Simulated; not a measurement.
NbRu:

```
CELL_PARAMETERS angstrom
3.18400 0.00000 0.00000
0.00000 3.18400 0.00000
0.00000 0.00000 3.18400
ATOMIC_POSITIONS crystal
Ru 0.50000 0.50000 0.50000
Nb 0.00000 0.00000 0.00000
```

Base run:

* Program: an electronic-structure code
* Functional: LDA
* Potentials or basis: all-electron LAPW, scalar-relativistic
* Cutoff: 247 eV (chosen from the basis error)
* Basis error allowed: 0.001 eV/atom
* k mesh: 8 × 8 × 8
* Occupations: gaussian, width 0.05 eV
* Spin: no spin polarisation

Its results: band gap on the k mesh none (metal or under the smearing width); pressure -14.3 GPa.

Q: The run is repeated on the same cell with these changes: functional from LDA to PBEsol; hubbard terms from none to Nb d U = 6.2 eV, Ru d U = 7 eV. What comes out?

A: Band gap on the k mesh none (metal or under the smearing width); pressure -4.1 GPa.

Several settings changed at once, so the effect can't be laid on one alone.

Caveats: U is the effective U less J, on atomic orbitals that reach past the spheres (some runs); U without spin polarisation on a metal has little footing (some runs); the U is typed as a test and isn't derived for this compound (some runs).

Time and hardware: of two timed runs behind this (inputs of 2 atoms), the shorter took 20 s of wall time and the longer 33 s, on one thread of Intel Xeon Platinum 8259CL (Skylake/Cascade Lake). Among them: LDA single point, 20 s. The hosts were shared with other jobs. The program was a development build.
